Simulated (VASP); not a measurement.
ZrGeTe:

```
CELL_PARAMETERS angstrom
3.86600 0.00000 0.00000
0.00000 3.86600 0.00000
0.00000 0.00000 8.59900
ATOMIC_POSITIONS crystal
Zr 0.00000 0.50000 0.24900
Zr 0.50000 0.00000 0.75100
Ge 0.00000 0.00000 0.00000
Ge 0.50000 0.50000 0.00000
Te 0.00000 0.50000 0.62800
Te 0.50000 0.00000 0.37200
```

- Program: VASP 6.6.1
- Task: relaxation of cell and atoms
- Functional: PBEsol
- Potentials or basis: VASP PAW PBE potentials, release 64 (Zr_sv, Ge_d, Te)
- Cutoff: 600 eV
- k mesh: 10 × 10 × 6
- Occupations: methfessel-paxton, width 0.1 eV
- Spin: no spin polarisation

At the start: pressure -1.1 GPa; volume 21.42 Å³/atom.

**Question.** How do energy, volume and symmetry change on relaxing?

**Answer.** Over 11 steps the energy falls by 6.6 meV/atom and the volume is 21.09 Å³/atom (-1.5 %); space group P4/nmm (No. 129, to 0.05 Å).

Step by step:
```tsv
step	energy change (eV)	largest force (eV/Å)	pressure (GPa)	volume (Å³)
1	0.0000	0.4338	-1.14	128.52
2	-0.0231	0.2972	1.07	125.70
3	-0.0232	0.3057	0.93	125.88
4	-0.0365	0.0852	0.08	126.75
5	-0.0369	0.1114	-0.05	126.90
6	-0.0379	0.0403	-0.04	126.83
7	-0.0380	0.0278	0.01	126.79
8	-0.0385	0.0222	-0.04	126.78
9	-0.0394	0.0139	-0.13	126.76
10	-0.0391	0.0180	0.30	126.17
11	-0.0395	0.0018	0.04	126.53
```

Final structure:
```
CELL_PARAMETERS angstrom
3.84012 0.00000 0.00000
0.00000 3.84012 0.00000
0.00000 0.00000 8.58063
ATOMIC_POSITIONS crystal
Zr 0.00000 0.50000 0.24796
Zr 0.50000 0.00000 0.75204
Ge 0.00000 0.00000 0.00000
Ge 0.50000 0.50000 0.00000
Te 0.00000 0.50000 0.62031
Te 0.50000 0.00000 0.37969
```

Caveat: the PAW data sets were made with another functional, which shifts forces and pressure a little.

Timing: the PBEsol cell relaxation behind this (6 atoms in its input) needed 15 min on 2 MPI ranks of AMD EPYC 9R45 (Zen 5). Command: `mpirun -np 2 vasp_std > vasp.out`. The host was shared with other jobs.
